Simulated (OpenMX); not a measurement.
# Ga in OpenMX: reference runs

How does Ga come out in PBE? The cell is run as given.

All numbers are computed with OpenMX 3.8.5; they aren't measurements. Logs are shortened: lines on timing, memory, paths and dates and some standing lists are left out, and cuts for length are marked.

## Step 1: The cell of the first run

The cell holds a slab with vacuum, 6 atoms: a = 2.900 Å, b = 3.170 Å, c = 25.032 Å, α = 90.00°, β = 90.00°, γ = 90.00°.

The slab is cut from a database's or a generator's crystal, which needn't be the stable form of the element.

## Step 2: Single point, PBE (the (0 1 0) slab of Ga, cut from the database cell, not relaxed)

Input file Ga.dat:

```
System.CurrrentDirectory             ./
System.Name                          Ga
DATA.PATH                            ./DFT_DATA13
level.of.stdout                      1
level.of.fileout                     1
Species.Number                       2
<Definition.of.Atomic.Species
  Ga  Ga7.0-s3p2d2           Ga_PBE13
  E   H7.0-s2p1              E
Definition.of.Atomic.Species>

Atoms.Number                         8
Atoms.SpeciesAndCoordinates.Unit     FRAC
<Atoms.SpeciesAndCoordinates
    1  Ga    0.5000000000    0.2500000000    0.2996114639   6.500  6.500
    2  Ga    0.0000000000    0.7500000000    0.3756097093   6.500  6.500
    3  Ga    0.0000000000    0.2500000000    0.4620008773   6.500  6.500
    4  Ga    0.5000000000    0.7500000000    0.5379991227   6.500  6.500
    5  Ga    0.5000000000    0.2500000000    0.6243902907   6.500  6.500
    6  Ga    0.0000000000    0.7500000000    0.7003885361   6.500  6.500
    7  E     0.0000000000    0.7500000000    0.7882745655   0.000  0.000
    8  E     0.5000000000    0.2500000000    0.2117254345   0.000  0.000
Atoms.SpeciesAndCoordinates>

Atoms.UnitVectors.Unit               Ang
<Atoms.UnitVectors
     2.9000000000    0.0000000000    0.0000000000
     0.0000000000    3.1700000000    0.0000000000
     0.0000000000    0.0000000000   25.0324200000
Atoms.UnitVectors>

scf.XcType                           GGA-PBE
scf.SpinPolarization                 off
scf.ElectronicTemperature            580.226
scf.energycutoff                     500.0
scf.maxIter                          100
scf.EigenvalueSolver                 band
scf.Kgrid                            9 9 1
scf.Mixing.Type                      rmm-diisk
scf.Init.Mixing.Weight               0.05
scf.Min.Mixing.Weight                0.001
scf.Max.Mixing.Weight                0.3
scf.Mixing.History                   25
scf.Mixing.StartPulay                8
scf.criterion                        1.0e-8
MD.Type                              nomd
```

Potentials or basis: OpenMX 2013 PBE set, Ga7.0-s3p2d2, grid cutoff 500 Ry.

Launch:

```
> openmx Ga.dat -nt 1 > Ga.std
```

Ga.out:

```text
Required cutoff energy (Ryd) for 3D-grids = 500.0000
      Used cutoff energy (Ryd) for 3D-grids = 525.8066, 485.1568, 497.9376
  Num. of grids of a-, b-, and c-axes = 40, 42, 336

  Num.Grid1.    40
  Num.Grid2.    42
  Num.Grid3.   336

  Cell_Volume =   1552.946893590741 (Bohr^3)
  GridVol     =      0.002751110568 (Bohr^3)
  Cell vectors (bohr) of the grid cell (gtv)
    gtv_a =  0.137005134172,  0.000000000000,  0.000000000000
    gtv_b =  0.000000000000,  0.142629318662,  0.000000000000
    gtv_c =  0.000000000000,  0.000000000000,  0.140786948307
    |gtv_a| =  0.137005134172
    |gtv_b| =  0.142629318662
    |gtv_c| =  0.140786948307

***********************************************************

***********************************************************
                  SCF history at MD= 1
***********************************************************

   SCF=   1  NormRD=  1.000000000000  Uele= -46.364427070466
   SCF=   2  NormRD=  0.895093004126  Uele= -46.502218949999
   SCF=   3  NormRD=  0.669708395498  Uele= -46.936128863023
   SCF=   4  NormRD=  0.476575387155  Uele= -47.308843663013
   SCF=   5  NormRD=  0.344907498336  Uele= -47.560052440785
   SCF=   6  NormRD=  0.253060450874  Uele= -47.731205491573
   SCF=   7  NormRD=  0.187657176224  Uele= -47.848844341134
   SCF=   8  NormRD=  0.140267931884  Uele= -47.930382135781
   SCF=   9  NormRD=  0.017624984571  Uele= -48.150508626282
   SCF=  10  NormRD=  0.110552306440  Uele= -48.092962909479
   SCF=  11  NormRD=  0.003503994134  Uele= -48.151550433941
   SCF=  12  NormRD=  0.002597767110  Uele= -48.155739952696
   SCF=  13  NormRD=  0.000483475841  Uele= -48.152889750646
   SCF=  14  NormRD=  0.000051573760  Uele= -48.153602921084
   SCF=  15  NormRD=  0.000621334552  Uele= -48.153574712910
   SCF=  16  NormRD=  0.000027760057  Uele= -48.153585138958
   SCF=  17  NormRD=  0.000001392333  Uele= -48.153594489527
   SCF=  18  NormRD=  0.000000441744  Uele= -48.153593677043
   SCF=  19  NormRD=  0.000000028223  Uele= -48.153592970191
   SCF=  20  NormRD=  0.000000033569  Uele= -48.153592957508
   SCF=  21  NormRD=  0.000000007662  Uele= -48.153592956995

***********************************************************
        Total energy (Hartree) at MD = 1
***********************************************************

  Uele.        -48.153592956995

  Ukin.        518.945782814150
  UH0.       -4050.299450461964
  UH1.           0.009001090535
  Una.        -109.571328301835
  Unl.        -369.666477936756
  Uxc0.        -47.369410339246
[... 145 lines left out ...]
   [... 77 higher levels ...]

   [... 38 further k-points ...]

   kloop=40
   k1=   0.00000 k2=  -0.00000 k3=   0.00000

    1   -0.71937572897004  -0.71937572897004
    2   -0.71750330027507  -0.71750330027507
    3   -0.71708802554937  -0.71708802554937
    4   -0.71607312431913  -0.71607312431913
    5   -0.71430515149916  -0.71430515149916
    6   -0.71347436358061  -0.71347436358061
[... 39 lines left out ...]
   46    0.09936316268123   0.09936316268123
   47    0.09999347972114   0.09999347972114
   [... 77 higher levels ...]

***********************************************************
                   Mulliken populations
***********************************************************

  Total spin moment (muB)   0.000000000

                    Up spin      Down spin     Sum           Diff
      1   Ga      6.503079778  6.503079778  13.006159556   0.000000000
      2   Ga      6.503735651  6.503735651  13.007471301   0.000000000
      3   Ga      6.491186922  6.491186922  12.982373843   0.000000000
      4   Ga      6.491186921  6.491186921  12.982373842   0.000000000
      5   Ga      6.503735650  6.503735650  13.007471300   0.000000000
      6   Ga      6.503079779  6.503079779  13.006159558   0.000000000
      7    E      0.001997650  0.001997650   0.003995300   0.000000000
      8    E      0.001997650  0.001997650   0.003995300   0.000000000

 Sum of MulP: up   =    39.00000 down          =    39.00000
              total=    78.00000 ideal(neutral)=    78.00000

  Decomposed Mulliken populations

    1   Ga          Up spin      Down spin     Sum           Diff
            multiple
  s           0    0.842476686  0.842476686   1.684953371   0.000000000
   sum over m      0.842476686  0.842476686   1.684953371   0.000000000
  s           1    0.005951763  0.005951763   0.011903526   0.000000000
   sum over m      0.005951763  0.005951763   0.011903526   0.000000000
  s           2   -0.001885932 -0.001885932  -0.003771864   0.000000000
   sum over m     -0.001885932 -0.001885932  -0.003771864   0.000000000
   sum over m+mul  0.846542517  0.846542517   1.693085033   0.000000000
  px          0    0.218591302  0.218591302   0.437182604   0.000000000
  py          0    0.197680872  0.197680872   0.395361745   0.000000000
  pz          0    0.222576282  0.222576282   0.445152565   0.000000000
   sum over m      0.638848457  0.638848457   1.277696913   0.000000000
  px          1   -0.005331373 -0.005331373  -0.010662745   0.000000000
  py          1   -0.005415849 -0.005415849  -0.010831697   0.000000000
  pz          1   -0.004349459 -0.004349459  -0.008698917   0.000000000
[... 189 lines left out ...]
    8    E          Up spin      Down spin     Sum           Diff
            multiple
  s           0    0.004236526  0.004236526   0.008473052   0.000000000
   sum over m      0.004236526  0.004236526   0.008473052   0.000000000
  s           1    0.002021279  0.002021279   0.004042558   0.000000000
   sum over m      0.002021279  0.002021279   0.004042558   0.000000000
   sum over m+mul  0.006257805  0.006257805   0.012515610   0.000000000
  px          0    0.002616908  0.002616908   0.005233816   0.000000000
  py          0    0.002514218  0.002514218   0.005028435   0.000000000
  pz          0   -0.009391280 -0.009391280  -0.018782561   0.000000000
   sum over m     -0.004260155 -0.004260155  -0.008520310   0.000000000
   sum over m+mul -0.004260155 -0.004260155  -0.008520310   0.000000000

***********************************************************
       xyz-coordinates (Ang) and forces (Hartree/Bohr)
***********************************************************

<coordinates.forces
  8
    1    Ga     1.45000   0.79250   7.50000  -0.000000000005 -0.000000000000 -0.008177635745
    2    Ga     0.00000   2.37750   9.40242  -0.000000000001 -0.000000000000  0.000307175363
    3    Ga     0.00000   0.79250  11.56500  -0.000000000000 -0.000000000000  0.002578837637
    4    Ga     1.45000   2.37750  13.46742   0.000000000000 -0.000000000000 -0.002578837462
    5    Ga     1.45000   0.79250  15.63000  -0.000000000001 -0.000000000000 -0.000307175482
    6    Ga     0.00000   2.37750  17.53242  -0.000000000005 -0.000000000000  0.008177635453
    7     E     0.00000   2.37750  19.73242   0.000000000006  0.000000000000  0.000151111897
    8     E     1.45000   0.79250   5.30000   0.000000000006  0.000000000000 -0.000151111896
coordinates.forces>

***********************************************************
       Fractional coordinates of the final structure
***********************************************************

     1     Ga     0.50000000000000   0.25000000000000   0.29961146390000
     2     Ga     0.00000000000000   0.75000000000000   0.37560970930000
     3     Ga     0.00000000000000   0.25000000000000   0.46200087730000
     4     Ga     0.50000000000000   0.75000000000000   0.53799912270000
     5     Ga     0.50000000000000   0.25000000000000   0.62439029070000
     6     Ga     0.00000000000000   0.75000000000000   0.70038853610000
     7      E     0.00000000000000   0.75000000000000   0.78827456550000
     8      E     0.50000000000000   0.25000000000000   0.21172543450000
```

Wall time 4.6 min (1 thread of Arm Neoverse V2, shared host); peak memory 2.3 GiB.

Results:

- Free energy: -12541.6525 eV
- Largest force: 0.421 eV/Å
- Band gap on the k mesh: none (metal or under the smearing width)
- Work function: 4.39 eV

Forces in eV/Å, atoms in the order of the input:
```
Ga   0.000  0.000 -0.421
Ga   0.000  0.000  0.016
Ga   0.000  0.000  0.133
Ga   0.000  0.000 -0.133
Ga   0.000  0.000 -0.016
Ga   0.000  0.000  0.421
```

Levels at points of the mesh, in eV from the Fermi level:
| k point | band 35 | band 36 | band 37 | band 38 | band 39 | band 40 | band 41 | band 42 | band 43 | band 44 |
| --- | --- | --- | --- | --- | --- | --- | --- | --- | --- | --- |
| (0.00, 0.00, 0.00) | -5.64 | -3.39 | -1.40 | 1.41 | 3.32 | 3.84 | 4.05 | 4.99 | 5.71 | 6.38 |

Caveat: the basis of atomic orbitals isn't converged, which shifts pressures, moduli and gaps.
